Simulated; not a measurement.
**N interstitial in WSe2**

Method: DFT PBE+D3(BJ), scalar-relativistic, plane waves, PAW. Run with 420 eV cutoff, 2×2×2 k-mesh, Gaussian smearing of 0.01 eV, collinear spin in charge 0, -2 alone.

Host crystal, relaxed:

```xyz
6
Lattice="3.2790 0.0000 0.0000 -1.6395 2.8397 0.0000 0.0000 0.0000 12.7928" Properties=species:S:1:pos:R:3 pbc="T T T"
W     1.6395    0.9466    3.1984
W     0.0000    1.8932    9.5944
Se    0.0000    1.8932    4.8827
Se    1.6395    0.9466   11.2787
Se    0.0000    1.8932    1.5141
Se    1.6395    0.9466    7.9101
```

Supercell of 42 atoms, rows in host cell vectors: 3 1 0; -2 -3 0; 0 0 -1. Atoms relax at the host's cell, keeping the symmetry that the supercell leaves at the site. The cell is small, so energies carry finite-size errors of tenths of an eV. The host's Kohn–Sham gap is 0.87 eV. Atoms are taken from and returned to the elements' standard states. Charged cells are corrected for image charges with the computed static dielectric tensor (mean 13.2) and aligned with the host's potential at far atoms (alignment terms reach 0.68 eV). No band-filling term is added, and the Fermi level counts from the host's valence band top.

Spin-orbit coupling is left out, which matters for the bands and energies of heavy elements.

Defect: N interstitial set at (0.000, 0.000, 0.000) of the host cell. Before relaxation its nearest neighbours are 6 Se at 2.42 Å.

| charge | E_f at the valence band top (eV) | over the neutral state (eV) | moment (μB) | largest move (Å) | atoms near the site |
| --- | --- | --- | --- | --- | --- |
| 0 | 5.44 | 0.00 | 3.00 | 0.06 | 6 Se at 2.47 Å |
| -1 | 6.28 | 0.85 | 0.00 | 0.04 | 6 Se at 2.38 Å |
| -2 | 6.80 | 1.36 | 1.00 | 0.05 | 6 Se at 2.39 Å |

Among the charges computed the stable one is 0 at the valence band top, changing to -2 at 0.68 eV. In charge -1, -2 the cell has partly filled bands: a level of the defect may be part filled, the carrier may sit in the host's bands, or levels may cross between the k points, so transitions that involve it are doubtful. Other sites of the defect weren't tried.

Wall times, where recorded: PBE+D3(BJ) single point (42 atoms), 11 s on 4 threads of Intel Xeon 6975P-C (Granite Rapids); PBE+D3(BJ) relaxation (3 runs, 43 atoms), 5.1 to 11 min each on 4 threads of Arm Neoverse V1. Launch command: `dft run input.yaml --threads 4 --pin off --max-ram 10240MiB --backend cpu --events-out ev --progress --plain --runs-dir out`. Each time covers all that its run computed. The machines were shared, so the times are rough. The program was a development build.
